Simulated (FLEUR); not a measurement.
AlP under changes of volume

One of the cells (20.246 Å³/atom); the others are scaled copies at fixed shape and fractional positions:

```
P Al
1.0
     0.00000    2.72550    2.72550
     2.72550    0.00000    2.72550
     2.72550    2.72550    0.00000
P Al
1 1
Cartesian
  4.0882 4.0882 4.0882
  0.0000 0.0000 0.0000
```

```yaml
Program: FLEUR MaX-R8.1 (later development tree)
Functional: LDA
Potentials_or_basis: all-electron
Basis: FLAPW
Kmax: 4.9 1/bohr
k_mesh: 8 × 8 × 8
Occupations: fermi-dirac, width 0.05 eV
Spin: no spin polarisation
```

```tsv
volume (Å³/atom)	energy over the lowest point (meV/atom)	gap on the mesh (eV)
19.031	?	?
19.436	4.71	1.36
20.246	0.00	1.44
21.056	12.76	1.51
21.461	24.64	1.54
```

Q: What does the run at 19.031 Å³/atom give?

A: Energy over the lowest point 14.84 meV/atom; gap on the mesh 1.32 eV.

Worked out: A Birch-Murnaghan fit of order 2 (a polynomial in V^(-2/3)) to the other rows has its minimum at 20.04 Å³/atom with B0 = V·E''(V) = 90 GPa. It gives 14.79 meV/atom at 19.031 Å³/atom, against the run's 14.84. A straight line through the other rows of the gap, of slope 1.82 eV per unit of ln V, extrapolates to 1.32 eV, against the run's 1.32.

Energies are extrapolated to zero smearing.

A mesh can miss the band edges.

Timing: 5 timed runs behind this (LDA equation of state; inputs of 2 atoms) took 2.3 to 3 min of wall time each (median 2.5 min), on one thread of Arm Neoverse N1. Launch command: `inpgen -f crystal.txt -profile fastHighL; fleur_MPI`. The hosts were shared with other jobs.
